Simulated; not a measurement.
CuO:

```
Cu O
1.0
     1.99097   -2.15355    0.00000
     1.99097    2.15355    0.00000
     0.00000    0.00000    5.15593
Cu O
2 2
Direct
  0.50000 0.00000 0.00000
  0.00000 0.50000 0.50000
  0.50000 0.50000 0.25000
  0.50000 0.50000 0.75000
```

Measurements of this composition are mostly on another form, of space group No. 15.

Base run:

- Program: an electronic-structure code
- Functional: PBE
- Potentials or basis: built-in PAW
- Cutoff: 420 eV (not typed: the program's choice for these potentials)
- k mesh: 9 × 9 × 5
- Occupations: fermi-dirac, width 0.05 eV
- Spin: no spin polarisation
- Hubbard terms: Cu d U = 6 eV

Its results: band gap on the k mesh none (metal or under the smearing width); pressure 4.7 GPa.

Q: The run is repeated on the same cell with these changes: hubbard terms from Cu d U = 6 eV to Cu d U = 5 eV. What comes out?

A: Band gap on the k mesh none (metal or under the smearing width); pressure 4.1 GPa.

Caveats: the run has no spin polarisation; U without spin polarisation on a metal has little footing.

Timing: two timed runs behind this (inputs of 4 atoms) took 14 s of wall time each, on 2 threads of Arm Neoverse V1. Launch command: `dft run input.yaml --threads 2 --pin off --max-ram 5632MiB --backend cpu --events-out ev --progress --plain --runs-dir out`. The hosts were shared, so the times are rough. The program was a development build.
